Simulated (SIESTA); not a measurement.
The system is TaRu.

```
Ta Ru
1.0
     1.65412   -2.34161    0.00000
     1.65412    2.34161    0.00000
     0.00000    0.00000    4.16242
Ta Ru
1 1
Direct
  0.50000 0.50000 0.50000
  0.00000 0.00000 0.00000
```

The cell comes from a database or a generator and needn't be the stable form of this composition.

* Program: SIESTA 5.4.2
* Task: single point
* Functional: PBEsol
* Potentials or basis: PseudoDojo 0.4 standard (PBEsol files)
* Basis: DZP (energy shift 0.003 Ry; two zetas on semicore shells)
* Grid cutoff: 800 Ry
* Energy shift: 0.003 Ry
* k mesh: 10 × 10 × 7
* Occupations: fermi-dirac, width 0.05 eV
* Spin: no spin polarisation

On this cell: pressure -6.8 GPa; largest force under 0.003 eV/Å; band gap on the k mesh none (metal or under the smearing width).

The same run follows on a disturbed copy (atoms moved at random, drawn with an rms of 0.05 Å):

```
Ta Ru
1.0
     1.65412   -2.34161    0.00000
     1.65412    2.34161    0.00000
     0.00000    0.00000    4.16242
Ta Ru
1 1
Direct
  0.50828 0.50940 0.49595
  0.01043 0.97788 0.98616
```

**Question.** What does the disturbed cell give?

**Answer.** The energy (extrapolated to zero smearing) moves by +13.3 meV/atom; pressure -6.3 GPa; largest force 0.600 eV/Å; band gap on the k mesh none (metal or under the smearing width).

Forces in eV/Å, atoms in the order of the input:
```
Ta  -0.236 -0.281 -0.475
Ru   0.236  0.281  0.475
```

Stress tensor (GPa, compression positive):
```
-5.24 -0.10  0.29
-0.10 -9.03  0.23
 0.29  0.23 -4.72
```

Caveats: short orbitals over semicore shells can move pressures by several GPa; the basis of atomic orbitals isn't converged, which shifts pressures, moduli and gaps.

Of two timed runs behind this (PBEsol single point; inputs of 2 atoms), the shorter took 72 s of wall time and the longer 74 s, on one thread of Arm Neoverse V2. Launch command: `siesta < TaRu.fdf > TaRu.out 2>&1`. The hosts were shared with other jobs, which can slow a run.
